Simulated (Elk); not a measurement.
## TiRh and the effect of the volume of the cell

```cif
data_structure
_symmetry_space_group_name_H-M 'P4/mmm'
_symmetry_Int_Tables_number 123
_cell_length_a 2.9880
_cell_length_b 2.9880
_cell_length_c 3.3500
_cell_angle_alpha 90.000
_cell_angle_beta 90.000
_cell_angle_gamma 90.000
_cell_volume 29.91
loop_
_atom_site_label
_atom_site_type_symbol
_atom_site_symmetry_multiplicity
_atom_site_Wyckoff_symbol
_atom_site_fract_x
_atom_site_fract_y
_atom_site_fract_z
_atom_site_occupancy
Rh1 Rh 1 a 0.00000 0.00000 0.00000 1
Ti1 Ti 1 d 0.50000 0.50000 0.50000 1
```

Kept alike: task band structure; functional PBEsol; k mesh 9 × 9 × 8; occupations fermi-dirac, width 0.05 eV; no spin polarisation. Program: Elk, all-electron APW+lo. The mesh is that of the run's cell of 2 atoms. No spin-orbit coupling.

```csv
"volume of cell, f (times the cell shown)",free energy over the lowest row (meV/atom)
0.85,174.69
0.9,49.26
0.95,0.00
1,7.10
1.05,56.95
1.1,138.57
```

The cell shown is the unstrained one; x, y and z are its Cartesian axes; atoms keep their fractions. For a metal such a mesh leaves the last digits unconverged.

Problem. What does the volume of the cell change here?

Solution. The free energy is lowest at 0.95, and 174.69 meV an atom higher at 0.85.

Timing: 6 timed runs behind this (PBEsol band structure; inputs of 2 atoms) needed 35 to 50 s of wall time each (median 43 s), on 2 threads of AMD EPYC 7R43 (Zen 3). Launch command: `OMP_NUM_THREADS=2 elk`. The hosts were shared, so the times are rough.
